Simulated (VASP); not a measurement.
# Cr (P6_3/mmc) in VASP: further runs

The runs below take Cr through single point, with PBEsol.

All numbers are computed with VASP 6.6.1; they aren't measurements. Logs are shortened: lines on timing, memory, paths and dates and some standing lists are left out, and cuts for length are marked.

### 1 The crystal as given

Symmetry: P6_3/mmc, No. 194, hexagonal system. Conventional cell: a = 2.714 Å, b = 2.714 Å, c = 4.410 Å, α = 90.00°, β = 90.00°, γ = 120.00°. Cr (site symmetry -6m2) has 12 Cr at 2.71 Å as nearest neighbours.

This isn't the form of Cr at room conditions, which is bcc.

### 2 Single point, PBEsol, collinear spin, ferromagnetic start

INCAR

```
SYSTEM = Cr
ADDGRID = .FALSE.
ALGO = Normal
EDIFF = 1E-6
ENCUT = 400
GGA = PS
ISIF = 2
ISMEAR = 1
ISPIN = 2
LASPH = .TRUE.
LCHARG = .FALSE.
LMAXMIX = 4
LORBIT = 11
LREAL = .FALSE.
LWAVE = .FALSE.
MAGMOM = 3 3
NELM = 100
PREC = Accurate
SIGMA = 0.4
```

KPOINTS

```
k-points
0
G
  17 17 9
  0 0 0
```

POSCAR

```
Cr
1.0
    2.7140000000      0.0000000000      0.0000000000
   -1.3570000000      2.3503929459      0.0000000000
    0.0000000000      0.0000000000      4.4100000000
Cr
2
Direct
    0.6666666667      0.3333333333      0.7500000000
    0.3333333333      0.6666666667      0.2500000000
```

Potentials or basis: VASP PAW PBE potentials, release 64 (Cr_pv).

Launch:

```
$ cat potpaw_PBE.64/Cr_pv/POTCAR > POTCAR
$ mpirun -np 1 vasp_std > vasp.out
```

OUTCAR:

```text
SYSTEM = Cr
   EDIFF = 1E-6
   ENCUT = 400
   GGA = PS
   ISIF = 2
   ISMEAR = 1
   ISPIN = 2
   LASPH = .TRUE.
   LORBIT = 11
   LREAL = .FALSE.
   NELM = 100
   PREC = Accurate

 Found    165 irreducible k-points:

 Following reciprocal coordinates:
            Coordinates               Weight
  0.000000  0.000000  0.000000      1.000000
  0.058824  0.000000  0.000000      6.000000
  0.117647  0.000000  0.000000      6.000000
  0.176471  0.000000  0.000000      6.000000
  0.235294  0.000000  0.000000      6.000000
  0.294118 -0.000000  0.000000      6.000000
   k-points           NKPTS =    165   k-points in BZ     NKDIM =    165   number of bands    NBANDS=     19
   number of dos      NEDOS =    301   number of ions     NIONS =      2
   total plane-waves  NPLWV =   9720
   dimension x,y,z NGX =    18 NGY =   18 NGZ =   30
   dimension x,y,z NGXF=    36 NGYF=   36 NGZF=   60
   ions per type =               2
   NGX,Y,Z   is equivalent  to a cutoff of  11.03, 11.03, 11.31 a.u.
   NGXF,Y,Z  is equivalent  to a cutoff of  22.05, 22.05, 22.62 a.u.
 SYSTEM =  Cr
   PREC   = accura    normal or accurate (medium, high low for compatibility)
   ISTART =      0    job   : 0-new  1-cont  2-samecut
   ICHARG =      2    charge: 1-file 2-atom 10-const
   ISPIN  =      2    spin polarized calculation?
   LNONCOLLINEAR =      F non collinear calculations
   LSORBIT =      F    spin-orbit coupling
   LASPH  =      T    aspherical Exc in radial PAW
   ENCUT  =  400.0 eV  29.40 Ry    5.42 a.u.   4.43  4.43  7.19*2*pi/ulx,y,z
   NELM   =    100;   NELMIN=  2; NELMDL= -5     # of ELM steps
   EDIFF  = 0.1E-05   stopping-criterion for ELM
   LREAL  =      F    real-space projection
   EDIFFG = 0.1E-04   stopping-criterion for IOM
   NSW    =      0    number of steps for IOM
   IBRION =     -1    ionic relax: 0-MD 1-quasi-New 2-CG
   NFREE  =      0    steps in history (QN), initial steepest desc. (CG)
   ISIF   =      2    stress and relaxation
   ISYM   =      2    0-nonsym 1-usesym 2-fastsym
   POTIM  = 0.5000    time-step for ionic-motion
   TEBEG  =    0.0;   TEEND  =   0.0 temperature during run
   PSTRESS=    0.0 pullay stress
   NELECT =      24.0000    total number of electrons
   NUPDOWN=      -1.0000    fix difference up-down
   EMIN   =  10.00;   EMAX   =-10.00  energy-range for DOS
   EFERMI =   0.00;   METHOD = LEGACY
   ISMEAR =     1;   SIGMA  =   0.40  broadening in eV -4-tet -1-fermi 0-gaus
   EFERMI_NEDOS =   21; number of points for ismear=-14 and -15
   IALGO  =     38    algorithm
   IMIX   =      4    mixing-type and parameters
     AMIX     =   0.40;   BMIX     =  1.00
     AMIX_MAG =   1.60;   BMIX_MAG =  1.00
  volume/ion in A,a.u.               =      14.07        94.92
  Fermi-wavevector in a.u.,A,eV,Ry     =   1.552681  2.934142 32.801180  2.410819
  Thomas-Fermi vector in A             =   2.657021
   LORBIT       =     11    0 simple, 1 ext, 2 COOP (PROOUT), +10 PAW based schemes
   GGA     = PS    functional components
   LHFCALC =     F    Hartree Fock is set to
   AEXX    =    0.0000 exact exchange contribution
   IVDW    =     0    specifies the selected vdW correction
   LEPSILON=     F    determine dielectric tensor
   LRPA    =     F    only Hartree local field effects (RPA)
 spin polarized calculation
 Methfessel and Paxton  Order N= 1 SIGMA  =   0.40
  energy-cutoff  :      400.00
  volume of cell :       28.13
 maximum number of plane-waves:       537
 NGX is ok and might be reduce to    18
   NGX =  9   NGY =  9   NGZ = 15

 number of electron      24.0000004 magnetization       1.6633325

 Free energy of the ion-electron system (eV)
  ---------------------------------------------------
  ext. energy  EPLUGINS =         0.00000000
  ---------------------------------------------------
  free energy    TOTEN  =       -18.89808835 eV

  energy without entropy =      -18.88914917  energy(sigma->0) =      -18.89510862

 E-fermi :   8.1386     XC(G=0): -12.6939

 val. band max:        8.1378385619   @ k =   0.1765   0.1765   0.2222
 cond. band min:       8.1389432831   @ k =   0.1176   0.0000   0.0000
 fundamental gap:      0.0011047213
 Fermi energy:         8.1385590081

 spin component 1

 k-point     1 :       0.0000    0.0000    0.0000
  band No.  band energies     occupation
      1     -35.1590      1.00000
      2     -34.7974      1.00000
      3     -34.7974      1.00000
      4     -34.7301      1.00000
      5     -34.7301      1.00000
      6     -34.6687      1.00000
[... 11 lines left out ...]
     18       9.5409     -0.00000
     19      15.0036     -0.00000

 k-point     2 :       0.0588    0.0000    0.0000
  band No.  band energies     occupation
      1     -35.1534      1.00000
      2     -34.8092      1.00000
      3     -34.8012      1.00000
      4     -34.7428      1.00000
      5     -34.7321      1.00000
      6     -34.6708      1.00000
[... 11 lines left out ...]
     18      10.0603     -0.00000
     19      15.0039     -0.00000

 k-point     3 :       0.1176    0.0000    0.0000
  band No.  band energies     occupation
      1     -35.1372      1.00000
      2     -34.8433      1.00000
      3     -34.8119      1.00000
      4     -34.7786      1.00000
      5     -34.7376      1.00000
      6     -34.6767      1.00000
[... 11 lines left out ...]
     18      10.9580     -0.00000
     19      15.0049     -0.00000

 k-point     4 :       0.1765    0.0000    0.0000
  band No.  band energies     occupation
      1     -35.1118      1.00000
      2     -34.8971      1.00000
      3     -34.8325      1.00000
      4     -34.8283      1.00000
      5     -34.7464      1.00000
      6     -34.6873      1.00000
[... 11 lines left out ...]
     18      11.9661     -0.00000
     19      15.0067     -0.00000

 k-point     5 :       0.2353    0.0000    0.0000
  band No.  band energies     occupation
      1     -35.0788      1.00000
      2     -34.9615      1.00000
      3     -34.8959      1.00000
      4     -34.8476      1.00000
      5     -34.7576      1.00000
      6     -34.7021      1.00000
[... 11 lines left out ...]
     18      13.0447     -0.00000
     19      15.0100     -0.00000

 k-point     6 :       0.2941   -0.0000    0.0000
  band No.  band energies     occupation
      1     -35.0414      1.00000
      2     -35.0286      1.00000
      3     -34.9602      1.00000
      4     -34.8667      1.00000
      5     -34.7690      1.00000
      6     -34.7210      1.00000
[... 11 lines left out ...]
     18      14.1731     -0.00000
     19      15.0141     -0.00000

 [... further k-points ...]

 spin component 2

 k-point     1 :       0.0000    0.0000    0.0000
  band No.  band energies     occupation
      1     -34.4346      1.00000
      2     -34.0157      1.00000
      3     -34.0157      1.00000
      4     -33.9475      1.00000
      5     -33.9475      1.00000
      6     -33.9348      1.00000
[... 11 lines left out ...]
     18      10.3339     -0.00000
     19      15.9080     -0.00000

 k-point     2 :       0.0588    0.0000    0.0000
  band No.  band energies     occupation
      1     -34.4289      1.00000
      2     -34.0278      1.00000
      3     -34.0196      1.00000
      4     -33.9605      1.00000
      5     -33.9494      1.00000
      6     -33.9369      1.00000
[... 11 lines left out ...]
     18      10.7483     -0.00000
     19      15.9079     -0.00000

 k-point     3 :       0.1176    0.0000    0.0000
  band No.  band energies     occupation
      1     -34.4122      1.00000
      2     -34.0627      1.00000
      3     -34.0306      1.00000
      4     -33.9970      1.00000
      5     -33.9551      1.00000
      6     -33.9429      1.00000
[... 11 lines left out ...]
     18      11.5749     -0.00000
     19      15.9105     -0.00000

 k-point     4 :       0.1765    0.0000    0.0000
  band No.  band energies     occupation
      1     -34.3864      1.00000
      2     -34.1177      1.00000
      3     -34.0521      1.00000
      4     -34.0472      1.00000
      5     -33.9640      1.00000
      6     -33.9537      1.00000
[... 11 lines left out ...]
     18      12.5441     -0.00000
     19      15.9238     -0.00000

 k-point     5 :       0.2353    0.0000    0.0000
  band No.  band energies     occupation
      1     -34.3526      1.00000
      2     -34.1836      1.00000
      3     -34.1169      1.00000
      4     -34.0670      1.00000
      5     -33.9753      1.00000
      6     -33.9687      1.00000
[... 11 lines left out ...]
     18      13.5946     -0.00000
     19      15.9546     -0.00000

 k-point     6 :       0.2941   -0.0000    0.0000
  band No.  band energies     occupation
      1     -34.3144      1.00000
      2     -34.2522      1.00000
      3     -34.1825      1.00000
      4     -34.0864      1.00000
      5     -33.9879      1.00000
      6     -33.9870      1.00000
[... 11 lines left out ...]
     18      14.6983     -0.00000
     19      15.9786     -0.00000

 [... further k-points ...]

------------------------ aborting loop because EDIFF is reached ----------------------------------------

  FORCE on cell =-STRESS in cart. coord.  units (eV):
  Direction    XX          YY          ZZ          XY          YZ          ZX
  --------------------------------------------------------------------------------------
  -------------------------------------------------------------------------------------
  Total       -6.1577390     -6.1577390     -5.2898524      0.0000000     -0.0000000     -0.0000000
  in kB     -350.7058045   -350.7058046   -301.2764822      0.0000000     -0.0000000     -0.0000000
  external PRESSURE =    -334.2293638 kB  Pullay stress =       0.0000000 kB

 VOLUME and BASIS-vectors are now :
 -----------------------------------------------------------------------------
  energy-cutoff  :      400.00
  volume of cell :       28.13
      direct lattice vectors                 reciprocal lattice vectors
     2.714000000  0.000000000  0.000000000     0.368459838  0.212730387  0.000000000
    -1.357000000  2.350392946  0.000000000     0.000000000  0.425460773  0.000000000
     0.000000000  0.000000000  4.410000000     0.000000000  0.000000000  0.226757370

 POSITION                                       TOTAL-FORCE (eV/Angst)
 -----------------------------------------------------------------------------------
      1.35700      0.78346      3.30750         0.000000     -0.000000      0.000000
     -0.00000      1.56693      1.10250        -0.000000      0.000000      0.000000
 -----------------------------------------------------------------------------------
    total drift:                               -0.000000      0.000000     -0.000000

  FREE ENERGIE OF THE ION-ELECTRON SYSTEM (eV)
  ---------------------------------------------------
  free  energy   TOTEN  =       -18.8980883506 eV

  energy  without entropy=      -18.8891491734  energy(sigma->0) =      -18.89510862

 total charge

# of ion       s       p       d       tot
------------------------------------------
    1        0.376   6.282   4.054  10.712
    2        0.376   6.282   4.054  10.712
--------------------------------------------------
tot          0.751  12.564   8.108  21.424

 magnetization (x)

# of ion       s       p       d       tot
------------------------------------------
    1        0.001   0.021   0.747   0.770
    2        0.001   0.021   0.747   0.770
--------------------------------------------------
tot          0.002   0.043   1.495   1.539
```

It took 86 s on 1 thread of Intel Xeon Platinum 8488C (Sapphire Rapids), shared host; peak memory 0.2 GiB.

The run converged, but some of its settings lie outside the range that counts as converged, so its numbers aren't taken as properties of the crystal.

What came out:

- Free energy: -18.8981 eV
- Pressure: -33.4 GPa
- Band gap on the k mesh: none (metal or under the smearing width)
- Net moment: 1.66 μB per cell
- Site moments: Cr +0.77 μB
- Valence electrons inside the program's atomic spheres: Cr 10.71

Caveat: the pressure on the cell as given is tens of GPa; the PAW data sets were made with another functional, which shifts forces and pressure a little.

### 3 Single point, PBEsol, collinear spin, ferromagnetic start

INCAR, as its differences from that of step 2:

```diff
@@ -18,2 +18,2 @@
 PREC = Accurate
-SIGMA = 0.4
+SIGMA = 0.2
```

KPOINTS is that of step 2.

POSCAR is that of step 2.

Potentials or basis: VASP PAW PBE potentials, release 64 (Cr_pv).

Launch:

```
$ cat potpaw_PBE.64/Cr_pv/POTCAR > POTCAR
$ mpirun -np 1 vasp_std > vasp.out
```

Run time: 79 s. Hardware: 1 thread of Intel Xeon Platinum 8488C (Sapphire Rapids), shared host; peak memory 0.19 GiB.

These settings aren't checked as converged: the numbers below hold their error.

Results:

```yaml
Free_energy: -18.8987 eV
Pressure: -33.1 GPa
Band_gap_on_the_k_mesh: none (metal or under the smearing width)
Net_moment: 1.81 μB per cell
Site_moments: Cr +0.84 μB
Valence_electrons_inside_the_program's_atomic_spheres: Cr 10.71
```

Caveat: the pressure on the cell as given is tens of GPa; the PAW data sets were made with another functional, which shifts forces and pressure a little.

(Part 1 of 2 ends here.)
